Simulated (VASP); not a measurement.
CsH under changes of volume

One of the cells (28.393 Å³/atom); the others are scaled copies at fixed shape and fractional positions:

```
CELL_PARAMETERS angstrom
3.84370 0.00000 0.00000
0.00000 3.84370 0.00000
0.00000 0.00000 3.84370
ATOMIC_POSITIONS crystal
Cs 0.00000 0.00000 0.00000
H 0.50000 0.50000 0.50000
```

The cell comes from a database or a generator and needn't be the stable form of this composition.

```yaml
Program: VASP 6.6.1
Functional: PBE
Potentials_or_basis: VASP PAW PBE potentials, release 64 (Cs_sv, H)
Cutoff: 520 eV
k_mesh: 7 × 7 × 7
Occupations: fermi-dirac, width 0.05 eV
Spin: no spin polarisation
```

| volume (Å³/atom) | energy over the lowest point (meV/atom) | pressure (GPa) | gap on the mesh (eV) |
| --- | --- | --- | --- |
| 26.166 | 10.62 | 1.4 | 3.18 |
| 26.723 | 6.37 | 1.0 | 3.16 |
| 27.280 | 3.29 | 0.7 | 3.10 |
| 28.393 | 0.21 | 0.1 | 3.00 |
| 28.950 | 0.00 | -0.1 | 2.94 |
| 29.507 | ? | ? | ? |

What does the run at 29.507 Å³/atom give?

Energy over the lowest point 0.57 meV/atom; pressure -0.3 GPa; gap on the mesh 2.90 eV.

Worked out: A Birch-Murnaghan fit of order 3 (a polynomial in V^(-2/3)) to the other rows has its minimum at 28.81 Å³/atom with B0 = V·E''(V) = 11.8 GPa and B' = 4.4. It gives 0.57 meV/atom at 29.507 Å³/atom, against the run's 0.57, and -dE/dV = -0.3 GPa, against -0.3. A parabola through the other rows of the gap, of slope -3.76 eV per unit of ln V there, extrapolates to 2.87 eV, against the run's 2.90.

Energies are extrapolated to zero smearing.

Caveats: spin-orbit coupling is left out, which moves the levels of the heavy elements; an odd mesh through Γ misses points on the zone boundary, where band edges often lie.

Timing: 6 timed runs behind this (PBE equation of state; inputs of 2 atoms) took 5.6 to 8 s of wall time each (median 6.6 s), on one MPI rank of Intel Xeon 6975P-C (Granite Rapids). Launch command: `mpirun -np 1 vasp_std > vasp.out`. The hosts were shared with other jobs.
